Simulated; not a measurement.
PbS: the change of pressure and energy above lowest point with volume scale

All results are calculated. Free energy against uniform scaling of the volume at fixed shape and fractions; periodic cell, basis, potentials, k mesh and filling as listed.

The cell before it is scaled or strained (space group Cmcm, No. 63):
```
CELL_PARAMETERS angstrom
2.08000 -5.99130 0.00000
2.08000 5.99130 0.00000
0.00000 0.00000 4.27930
ATOMIC_POSITIONS crystal
Pb 0.86944 0.13056 0.75000
Pb 0.13056 0.86944 0.25000
S 0.64520 0.35480 0.75000
S 0.35480 0.64520 0.25000
```

Settings of every row: functional r2SCAN; dispersion none; potentials PAW; wave cutoff 530.62 eV; density cutoff 2122.5 eV; k mesh 6x6x6; k shift 0x0x0; occupations fixed; smearing width 0 eV; spin none.

Limits: no spin-orbit coupling, which can matter with elements this heavy; the cell comes from a prototype or a list of computed structures and needn't be the stable phase.

```
row  volume scale  V (Å³/atom)  pressure (GPa)  energy above lowest point (meV/atom)
  1          0.92       24.531            5.55                                  33.9
  2        0.9467       25.243               ?                                     ?
  3        0.9733       25.952            1.55                                   3.2
  4             1       26.664           -0.06                                     0
  5        1.0267       27.376           -1.45                                   3.4
  6        1.0533       28.085           -2.66                                  12.6
  7          1.08       28.797           -3.71                                  26.8
```

Question: what pressure and energy above lowest point should row 2 give?

Worked fit of pressure. Take u = (V_r/V)^(2/3) − 1 with V_r = 27.02 Å³ an atom, which is twice the finite (Eulerian) strain; such expansions in the strain, on which the Birch-Murnaghan equation of state is built, carry the rest volume and the bulk modulus. The shown rows have u = 0.06655, 0.02725, 0.00888, -0.00869, -0.02544, -0.04157. Least squares give pressure = −0.78 + 79.29 × u + 221.7 × u² + 244 × u³ GPa; a parabola predicts inner rows, each left out in turn, worse (root mean square 0.012 against 0.0035 GPa). All shown rows lie on it to the printed digit. The pressure vanishes at u = 0.0096, or V = 26.64 Å³ an atom, and there the bulk modulus at fixed shape and fractions is B = −V dP/dV = (2/3)(1 + u) dP/du = 56.3 GPa. Letting shape and atoms relax would as a rule lower it, by much in layered, chain or molecular crystals. The withheld row has u = 0.0464, so the fit gives −0.78 + 79.29 × (0.0464) + 221.7 × (0.0464)² + 244 × (0.0464)³ = 3.40 GPa.

The calculation gave 3.41 GPa. The fit lies 0.01 GPa (0.11 % of the column's range) below it, one unit of the last digit.

Worked fit of energy above lowest point. Take u = (V_r/V)^(2/3) − 1 with V_r = 27.02 Å³ an atom, which is twice the finite (Eulerian) strain; such expansions in the strain, on which the Birch-Murnaghan equation of state is built, carry the rest volume and the bulk modulus. The shown rows have u = 0.06655, 0.02725, 0.00888, -0.00869, -0.02544, -0.04157. Least squares give energy above lowest point = 0.92 − 198 × u + 10292 × u² + 1948 × u³ meV/atom; a parabola predicts inner rows, each left out in turn, worse (root mean square 0.096 against 0.034 meV/atom). All shown rows lie on it to the printed digit. Its lowest point lies at u = 0.0096, or V = 26.64 Å³ an atom, and the curvature there gives the bulk modulus at fixed shape and fractions, B = (4/9)(1 + u)² E″(u)/V = 56.4 GPa. Letting shape and atoms relax would as a rule lower it, by much in layered, chain or molecular crystals. The withheld row has u = 0.0464, so the fit gives 0.92 − 198 × (0.0464) + 10292 × (0.0464)² + 1948 × (0.0464)³ = 14.1 meV/atom.

The calculation gave 14.1 meV/atom. The fit meets it to the printed digit.

Cost: 7 timed runs behind this (inputs of 4 atoms) took 15 to 20 s of wall time each (median 17 s), on one thread of Arm Neoverse V2. The hosts were shared, so the times are rough. The program was a development build.
